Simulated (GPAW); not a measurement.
Runs of GPAW 26.7.0 on SiO2. It takes space group I-42d (No. 122, tetragonal). The conventional cell has a = 4.955 Å, b = 4.955 Å, c = 7.311 Å, α = 90.00°, β = 90.00°, γ = 90.00°. Si (site symmetry -4) is surrounded by 4 O at 1.61 Å. O (site symmetry 2) is surrounded by 2 Si at 1.61 Å. The cell comes from a database or a generator and needn't be the stable form of this composition.

| task | level | potentials or basis | k mesh | cutoff (eV) | smearing | response ecut | response k mesh | response bands | kernels | coarser k mesh | gap on the mesh (eV) | pressure (GPa) | V0 of scaled cells (Å³/atom) | B0 (GPa) | largest force (eV/Å) |
| --- | --- | --- | --- | --- | --- | --- | --- | --- | --- | --- | --- | --- | --- | --- | --- |
| dielectric tensor | LDA | the program's PAW data sets (release 1.2.1) made for this functional, pw | 6 × 6 × 6 | 600 | fermi-dirac 0.001 eV | 80 eV | 9 × 9 × 9 | 64 | ["RPA", "ALDA", "LR0.3"] | 7 × 7 × 7 | 5.73 | - | - | - | - |
| band structure | LDA | the program's PAW data sets (release 1.2.1) made for this functional, pw | 5 × 5 × 5 | 800 | fermi-dirac 0.05 eV | - | - | - | - | - | 5.73 | 1.7 | - | - | 0.16 |
| band structure | r2SCAN | GPAW PAW data sets (gpaw-data 1.2.1), pw | 5 × 5 × 5 | 800 | fermi-dirac 0.05 eV | - | - | - | - | - | (a) | 2.8 | - | - | 0.23 |
| equation of state | PBEsol | PAW data sets generated in the run's folder for this functional, pw | 5 × 5 × 5 | 800 | fermi-dirac 0.05 eV | - | - | - | - | - | - | - | (b) | 158 | - |
| equation of state | LDA | the program's PAW data sets (release 1.2.1) made for this functional, pw | 5 × 5 × 5 | 800 | fermi-dirac 0.05 eV | - | - | - | - | - | - | - | 15.12 | 167 | - |

Alike in all rows: no spin polarisation; cell as given.

Task: Estimate the missing entries.

Result: (a) 6.60; (b) 15.44.

Caveats: the cell was scaled at fixed shape and fractional positions, which overstates the stiffness of a crystal with free parameters, most of all of layers and chains (some runs); the long-wavelength limit can be off by a per cent or two (some runs); an odd mesh through Γ misses points on the zone boundary, where band edges often lie (some runs); the PAW data sets were made with another functional, which shifts forces and pressure a little (some runs).

Not every run made on this cell is shown here.

Time and hardware: 5 timed runs behind this (inputs of 6 atoms) needed 3.1 to 28 min of wall time each (median 7.5 min), on one thread of various Arm Neoverse and Intel Xeon processors. For example: LDA band structure, 3.1 min; LDA equation of state, 6.3 min; PBEsol equation of state, 7.5 min; r2SCAN band structure, 11 min. The times give a sense of scale, and aren't a controlled comparison. The hosts were shared with other jobs.
